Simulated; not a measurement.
**CaC2: the effect of functional**

Crystal: CaC2.

```
CELL_PARAMETERS angstrom
1.94440 1.12260 3.95387
-1.94440 1.12260 3.95387
0.00000 -2.24520 3.95387
ATOMIC_POSITIONS crystal
Ca 0.00000 0.00000 0.00000
C 0.44709 0.44709 0.44709
C 0.55292 0.55292 0.55292
```

The cell comes from a database or a generator and needn't be the stable form of this composition.

Alike in all runs:

```yaml
Program: an electronic-structure code
Task: projected density of states
Potentials_or_basis: built-in PAW
k_mesh: 5 × 5 × 5
Occupations: fermi-dirac, width 0.05 eV
Spin: no spin polarisation
```

```tsv
functional	cutoff	gap on the mesh (eV)	pressure (GPa)	largest force (eV/Å)
LDA	420 eV (not typed: the program's choice for these potentials)	2.90	-5.3	0.39
PBEsol	420 eV (not typed: the program's choice for these potentials)	2.96	-2.6	0.03
r2SCAN	500 eV (not typed: the program's choice for these potentials)	3.48	-1.9	0.69
HSE06	420 eV (not typed: the program's choice for these potentials)	4.45	-2.1	1.03
PBE0	420 eV (not typed: the program's choice for these potentials)	?	?	?
r2SCAN0	500 eV (not typed: the program's choice for these potentials)	5.47	-2.9	1.47
```

Task: What does the run with functional PBE0 give?

Result: gap on the mesh 5.21 eV; pressure -2.2 GPa; largest force 1.06 eV/Å.

Caveats: odd divisions of the mesh miss points on the zone boundary, where band edges often lie, so the gap on the mesh can be too wide; the PAW data sets come from PBE, with cores solved anew for the run's functional, which leaves a small shift of forces and pressure; the density of states is complete only up to the lowest level of the last band computed; forces of over 1 eV/Å show positions far from the minimum, so gaps and moduli don't describe the material at rest (some runs); the thresholds are loose for stress (some runs).

A k mesh can miss the band edges.

Run times: 6 timed runs behind this (inputs of 3 atoms) took 1.9 to 28 s of wall time each (median 12 s), on 2 threads of Arm Neoverse V1. Launch command: `dft run input.yaml --threads 2 --pin off --max-ram 5632MiB --backend cpu --events-out ev --progress --plain --runs-dir out`. The hosts were shared with other jobs. The program was a development build.
